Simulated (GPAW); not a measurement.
# HgTe (Fm-3m) in GPAW: notebook

One crystal, HgTe, is run at these levels: rSCAN, PBE, BEEF-vdW, HSE06; tasks: electron localisation function, single point.

Program: GPAW 26.7.0. These are calculated values, not measurements. Logs are shortened: lines on timing, memory, paths and dates and some standing lists are left out, and cuts for length are marked. The log counts tension as positive stress, the text compression.

## Step 1: The crystal as given

The structure is cubic, space group Fm-3m (No. 225). Conventional cell: a = 6.360 Å, b = 6.360 Å, c = 6.360 Å, α = 90.00°, β = 90.00°, γ = 90.00°. Around Hg (site symmetry m-3m) lie 6 Te at 3.18 Å. Around Te (site symmetry m-3m) lie 6 Hg at 3.18 Å.

Measurements of this composition are mostly on another form, of space group No. 216.

## Step 2: Electron localisation function, rSCAN (atoms moved at random, drawn with an rms of 0.02 Å)

run.py

```python
from ase import Atoms
from ase.dft.bandgap import bandgap
from ase.io import write
from ase.units import Bohr, GPa
from gpaw import GPAW, PW
from gpaw.elf import elf_from_dft_calculation

atoms = Atoms(['Hg', 'Te'],
              cell=[[0.0, 3.18, 3.18],
                    [3.18, 0.0, 3.18],
                    [3.18, 3.18, 0.0]],
              scaled_positions=[[0.000898, -0.002854, 0.00101],
                                [0.500493, 0.497723, 0.499176]],
              pbc=True)

calc = GPAW(mode=PW(600),
            xc='MGGA_X_RSCAN+MGGA_C_RSCAN',
            kpts={'size': (5, 5, 5), 'gamma': True},
            occupations={'name': 'methfessel-paxton', 'order': 0, 'width': 0.05},
            nbands=18,
            convergence={'density': 1e-05, 'energy': 1e-05},
            mixer={'backend': 'pulay', 'beta': 0.25, 'nmaxold': 5, 'weight': 1.0},
            maxiter=60,
            txt='gpaw.txt')
atoms.calc = calc
energy = atoms.get_potential_energy()
forces = atoms.get_forces()
stress = atoms.get_stress()
calc.write('gs.gpw')
write('result.traj', atoms)
print(f'Energy: {energy:.6f} eV')
print('Forces (eV/A):')
print(forces.round(4))
print('Stress (GPa):', (stress / GPa).round(3))
print('Fermi level:', round(calc.get_fermi_level(), 4), 'eV')
print(f'Gap: {bandgap(calc)[0]:.4f} eV, direct: {bandgap(calc, direct=True)[0]:.4f} eV')

# fields on the real-space grid
write('density.cube', atoms, data=calc.get_pseudo_density() * Bohr**3)
write('potential.cube', atoms, data=calc.get_electrostatic_potential())
write('elf.cube', atoms, data=elf_from_dft_calculation(calc).data)
```

Potentials or basis: GPAW PAW data sets (gpaw-data 1.2.1), pw.

Command:

```console
$ OMP_NUM_THREADS=1 python run.py
```

gpaw.txt:

```text
__  _  _
 | _ |_)|_||  |
 |__||  | ||/\| - 26.7.0

Input parameters:
  mode=PW(ecut=600.0),
  convergence={'density': 1e-05, 'energy': 1e-05},
  kpts=MonkhorstPack(size=(5, 5, 5), gamma=True),
  maxiter=60,
  mixer=Pulay(name='pulay', nmaxold=5, beta=0.25, weight=1.0, sigma=0.015, g_ss=None),
  nbands=18,
  occupations=Occupations(name='methfessel-paxton', order=0, width=0.05),
  xc=XC(name='MGGA_X_RSCAN+MGGA_C_RSCAN')

Diagonalizing LCAO Hamiltonian
Converting LCAO to pw mode

                 Te

       Hg

Atoms  # Å, Bohr magnetons
|   | symbol |         x |        y |         z |    initial magnetic moments |
|---|--------|-----------|----------|-----------|-----------------------------|
| 0 |     Hg | -0.005864 | 0.006067 | -0.006220 | ( 0.0000,  0.0000,  0.0000) |
| 1 |     Te |  3.170139 | 3.178947 |  3.174327 | ( 0.0000,  0.0000,  0.0000) |

Unit cell  # Å
| periodic |        x |        y |        z |  lengths |    angles |
|----------|----------|----------|----------|----------|-----------|
|      yes | 0.000000 | 3.180000 | 3.180000 | 4.497199 | 60.000000 |
|      yes | 3.180000 | 0.000000 | 3.180000 | 4.497199 | 60.000000 |
|      yes | 3.180000 | 3.180000 | 0.000000 | 4.497199 | 60.000000 |

Number of symmetries: 1
Symmetry operations  # r_c * U_cc + t_c -> r_c
|   | kind |            matrix            |
|---|------|------------------------------|
| 0 |  E   |  1, 0, 0,  0, 1, 0,  0, 0, 1 |

BZ-sampling:
  Number of BZ points: 125
  Number of IBZ points: 63

  Monkhorst-Pack size: [5, 5, 5]
  Monkhorst-Pack shift: [0, 0, 0]

K-points  # in reciprocal-cell coordinates
|     |                                coordinates |     weight |
|-----|--------------------------------------------|------------|
|   0 | (  0.00000000,   0.00000000,   0.00000000) | 0.00800000 |
|   1 | (  0.00000000,   0.00000000,   0.20000000) | 0.01600000 |
|   2 | (  0.00000000,   0.00000000,   0.40000000) | 0.01600000 |
|   3 | (  0.00000000,   0.20000000,  -0.40000000) | 0.01600000 |
|   4 | (  0.00000000,   0.20000000,  -0.20000000) | 0.01600000 |
|   5 | (  0.00000000,   0.20000000,   0.00000000) | 0.01600000 |
|   6 | (  0.00000000,   0.20000000,   0.20000000) | 0.01600000 |
|   7 | (  0.00000000,   0.20000000,   0.40000000) | 0.01600000 |
|   8 | (  0.00000000,   0.40000000,  -0.40000000) | 0.01600000 |
|   9 | (  0.00000000,   0.40000000,  -0.20000000) | 0.01600000 |
| ... |                                            |            |
|  62 | (  0.40000000,   0.40000000,   0.40000000) | 0.01600000 |

Plane wave coefficients: 2156
Cutoff: 600.0 eV

Spin-components: 1 (collinear spins)
Bands:           18
Projectors:      11
Spin-degeneracy: 2
Datatype:        complex128

Density:
  Valence electrons: 24.0
  Components: 1
  Grid points: [27 27 27]
  Charge: 0.0  # |e|

Potential:
  Grid points: [27 27 27]

species:
  Hg:
    name:    Mercury
    Z:       80.0
    valence: 18
    core:    62
    charge:  0.0  # [|e|]
    compensation charges:
      type: gauss
      rc: 0.41  # [Å]
      lmax: 2
    cutoffs:
      filter: 2.17  # [Å]
      core: 2.06  # [Å]
    projectors
    | kind |    occ | energy [eV] | rcut [Å] |
    |------|--------|-------------|----------|
    |   6s |  2.000 |      -6.783 |    1.307 |
    |   5p |  6.000 |     -66.572 |    1.291 |
    |   6p |  0.000 |      -1.056 |    1.291 |
    |   5d | 10.000 |      -9.891 |    1.302 |
    |    s |        |      20.429 |    1.307 |
    |    d |        |      17.320 |    1.302 |

    Using partial waves for Hg as LCAO basis

  Te:
    name:    Tellurium
    Z:       52.0
    valence: 6
    core:    46
    charge:  0.0  # [|e|]
    compensation charges:
      type: gauss
      rc: 0.36  # [Å]
      lmax: 2
    cutoffs:
      filter: 2.09  # [Å]
      core: 3.17  # [Å]
    projectors
    | kind |    occ | energy [eV] | rcut [Å] |
    |------|--------|-------------|----------|
    |   5s |  2.000 |     -15.089 |    1.180 |
    |   5p |  4.000 |      -5.955 |    1.196 |
    |    s |        |      12.123 |    1.180 |
    |    p |        |      21.256 |    1.196 |
    |    d |        |       0.000 |    1.238 |

    Using partial waves for Te as LCAO basis

Reference energy: -717946.462161  # eV

eigensolver:
  PPCG
  Converge bands: occupied
  niter=2

density mixing:
  Pulay-Mixer
  Linear mixing parameters: 0.25
  Old densities: 5
  No metric

occupation numbers:
  Methfessel-Paxton:
    width: 0.0500  # eV
    order: 0

poisson solver:
  ecut: 4800.0  # eV

xc functional:
  name: MGGA_X_RSCAN+MGGA_C_RSCAN with 2 nearest neighbor stencil

convergence criteria:
- Maximum integral of absolute [dens]ity change: 1e-05 electrons / valence electron
- Maximum [total energy] change in last 3 cyles: 1e-05 eV / valence electron
- Maximum integral of absolute [eigenst]ate change: 4e-08 eV^2 / valence electron
maximum number of iterations: 60

SCF iterations
|iter     | |      energy | eigst |  dens |
|---------|-|-------------|-------|-------|
|iter:   1| | -105.797196 | -0.15 |       |
|iter:   2| |  -98.776922 | -1.40 | -1.50 |
|iter:   3| |  -98.781095 | -2.74 | -1.59 |
|iter:   4| |  -98.860745 | -2.18 | -1.65 |
|iter:   5| |  -98.870999 | -3.14 | -2.19 |
|iter:   6| |  -98.870924 | -4.50 | -2.91 |
|iter:   7| |  -98.870942c| -5.28 | -3.33 |
|iter:   8| |  -98.870939c| -6.07 | -3.52 |
|iter:   9| |  -98.870941c| -6.32 | -3.83 |
|iter:  10| |  -98.870941c| -7.93c| -4.69 |
|iter:  11| |  -98.870941c| -7.76c| -4.91 |
|iter:  12| |  -98.870941c| -7.72c| -5.07c|

Converged in 12 steps
Energy contributions relative to reference atoms: (reference = -717946.462161)

Energy contributions:
  Kinetic:          29.668199
  Coulomb:         -25.283919
  Zero:             -2.164531
  External:          0.000000
  Xc:             -101.088875
  Entropy:          -0.003631
  Spinorbit:         0.000000
  ----------------------------
  Free energy:     -98.872757
  Extrapolated:    -98.870941

dipole moment: (-0.086334, -21.687687, -0.085960)  # |e|*Ang

Fermi level: 4.375
Eigenvalues  # (at kpt = [0.000, 0.000, 0.000])
| band index |      eig [eV] | occ [0-2] |
|------------|---------------|-----------|
|          0 |       -60.353 |     2.000 |
|        ... |               |           |
|          5 |        -2.457 |     2.000 |
|          6 |        -2.401 |     2.000 |
|          7 |        -2.400 |     2.000 |
|          8 |        -2.400 |     2.000 |
|          9 |         3.371 |     2.000 |
|         10 |         3.735 |     2.000 |
|         11 |         3.735 |     2.000 |
|         12 |         3.736 |     2.000 |
|         13 |        12.311 |     0.000 |
|         14 |        12.312 |     0.000 |
|         15 |        12.318 |     0.000 |
|         16 |        12.387 |     0.000 |
|         17 |        12.388 |     0.000 |

No gap
No difference between direct/indirect transitions

Forces  # eV/Ang
|        x |        y |        z |
|----------|----------|----------|
| -0.00226 | -0.00409 |  0.00033 |  # Hg   0
|  0.00229 |  0.00408 | -0.00031 |  # Te   1

Stress tensor  # eV/Ang^3
|         x |         y |         z |
|-----------|-----------|-----------|
|  0.028399 | -0.000001 | -0.000001 |
| -0.000001 |  0.028391 | -0.000001 |
| -0.000001 | -0.000001 |  0.028403 |

# Writing to gs.gpw (mode='')
```

stdout:

```text
Energy: -98.870941 eV
Forces (eV/A):
[[-0.0023 -0.0041  0.0003]
 [ 0.0023  0.0041 -0.0003]]
Stress (GPa): [ 4.55   4.549  4.551 -0.    -0.    -0.   ]
Fermi level: 4.3751 eV
Gap: 0.0000 eV, direct: 0.0000 eV
```

Run time: 3.3 min. Hardware: 1 thread of Arm Neoverse V1, shared host; peak memory 0.37 GiB.

Results:

* Free energy: -98.8728 eV
* Pressure: -4.5 GPa
* Largest force: 0.005 eV/Å
* Band gap on the k mesh: none (metal or under the smearing width)

Forces on the atoms (eV/Å):
```
Hg  -0.002 -0.004  0.000
Te   0.002  0.004  0.000
```

Caveat: the PAW data sets were made with another functional, which shifts forces and pressure a little.

## Step 3: Electron localisation function, PBE, collinear spin, ferromagnetic start (cell strained at random at fixed volume)

run.py

```python
from ase import Atoms
from ase.dft.bandgap import bandgap
from ase.io import write
from ase.units import Bohr, GPa
from gpaw import GPAW, PW, setup_paths
from gpaw.elf import elf_from_dft_calculation

setup_paths.insert(0, '.')

atoms = Atoms(['Hg', 'Te'],
              cell=[[-0.029588, 3.138801, 3.221534],
                    [3.219294, -0.04238, 3.234327],
                    [3.147295, 3.079594, 0.029619]],
              scaled_positions=[[0.0, 0.0, 0.0],
                                [0.5, 0.5, 0.5]],
              pbc=True)
atoms.set_initial_magnetic_moments([0.5, 0.0])

calc = GPAW(mode=PW(600),
            xc='PBE',
            kpts={'size': (6, 6, 6), 'gamma': True},
            occupations={'name': 'fermi-dirac', 'width': 0.05},
            setups={'Hg': 'jth', 'Te': 'jth'},
            nbands=-9,
            symmetry={'point_group': False},
            charge=-1,
            maxiter=50,
            txt='gpaw.txt')
atoms.calc = calc
energy = atoms.get_potential_energy()
forces = atoms.get_forces()
stress = atoms.get_stress()
calc.write('gs.gpw')
write('result.traj', atoms)
print(f'Energy: {energy:.6f} eV')
print('Forces (eV/A):')
print(forces.round(4))
print('Stress (GPa):', (stress / GPa).round(3))
print('Moments:', calc.get_magnetic_moments().round(3))
print('Fermi level:', round(calc.get_fermi_level(), 4), 'eV')
print(f'Gap: {bandgap(calc)[0]:.4f} eV, direct: {bandgap(calc, direct=True)[0]:.4f} eV')

# fields on the real-space grid
write('density.cube', atoms, data=calc.get_pseudo_density() * Bohr**3)
write('potential.cube', atoms, data=calc.get_electrostatic_potential())
write('spin.cube', atoms, data=(calc.get_pseudo_density(spin=0) - calc.get_pseudo_density(spin=1)) * Bohr**3)
write('elf.cube', atoms, data=elf_from_dft_calculation(calc).data)
```

Potentials or basis: JTH PAW 2.0, PBE, pw.

Command:

```console
$ OMP_NUM_THREADS=1 python run.py
```

Wall time 4.1 min (1 thread of Arm Neoverse V1, shared host); peak memory 0.37 GiB.

It converged, with:

```
Free energy            : 1.2751 eV
Pressure               : 23.5 GPa
Band gap on the k mesh : none (metal or under the smearing width)
Net moment             : 0.00 μB per cell
```

Stress tensor (GPa, compression positive):
```
23.66 -0.05  0.00
-0.05 23.22  0.04
 0.00  0.04 23.73
```

Levels at points of the mesh, in eV from the Fermi level:
Spin up:
```tsv
k point	band 6	band 7	band 8	band 9	band 10	band 11	band 12	band 13	band 14	band 15
(0.00, 0.00, 0.00)	-7.36	-2.64	-1.84	-1.64	-1.53	5.98	6.00	6.10	6.15	6.44
(0.00, 0.00, 0.50)	-7.24	-6.16	-1.06	-0.95	1.12	1.78	2.49	2.65	8.58	9.51
(0.00, 0.50, 0.00)	-7.25	-6.29	-0.97	-0.84	1.32	2.01	2.71	2.94	8.46	9.33
(0.00, 0.50, 0.50)	-6.78	-4.82	-3.86	-3.14	-2.90	3.48	6.95	7.29	7.77	11.43
(0.50, 0.00, 0.00)	-7.25	-6.27	-1.00	-0.85	1.27	1.99	2.62	2.96	8.49	9.33
(0.50, 0.00, 0.50)	-6.76	-4.84	-3.96	-3.14	-3.01	3.38	7.10	7.15	7.76	11.45
(0.50, 0.50, 0.00)	-6.79	-4.81	-3.85	-3.18	-2.82	3.51	7.03	7.43	7.59	11.51
(0.50, 0.50, 0.50)	-7.24	-6.21	-1.01	-0.92	1.20	1.87	2.61	2.73	8.51	9.24
```
Spin down:
```
           k point  band 6  band 7  band 8  band 9  band 10  band 11  band 12  band 13  band 14  band 15
(0.00, 0.00, 0.00)   -7.36   -2.64   -1.84   -1.64    -1.53     5.98     6.00     6.10     6.15     6.44
(0.00, 0.00, 0.50)   -7.24   -6.16   -1.06   -0.95     1.12     1.78     2.49     2.65     8.58     9.51
(0.00, 0.50, 0.00)   -7.25   -6.29   -0.97   -0.84     1.32     2.01     2.71     2.94     8.46     9.33
(0.00, 0.50, 0.50)   -6.78   -4.82   -3.86   -3.14    -2.90     3.48     6.95     7.29     7.77    11.43
(0.50, 0.00, 0.00)   -7.25   -6.27   -1.00   -0.85     1.27     1.99     2.62     2.96     8.49     9.33
(0.50, 0.00, 0.50)   -6.76   -4.84   -3.96   -3.14    -3.01     3.38     7.10     7.15     7.76    11.45
(0.50, 0.50, 0.00)   -6.79   -4.81   -3.85   -3.18    -2.82     3.51     7.03     7.43     7.59    11.51
(0.50, 0.50, 0.50)   -7.24   -6.21   -1.01   -0.92     1.20     1.87     2.61     2.73     8.51     9.24
```

Caveat: the cell carries a net charge on a neutralising background, which shifts energy and pressure; the program truncates these outside data sets.

(Continued in part 2 of 2.)
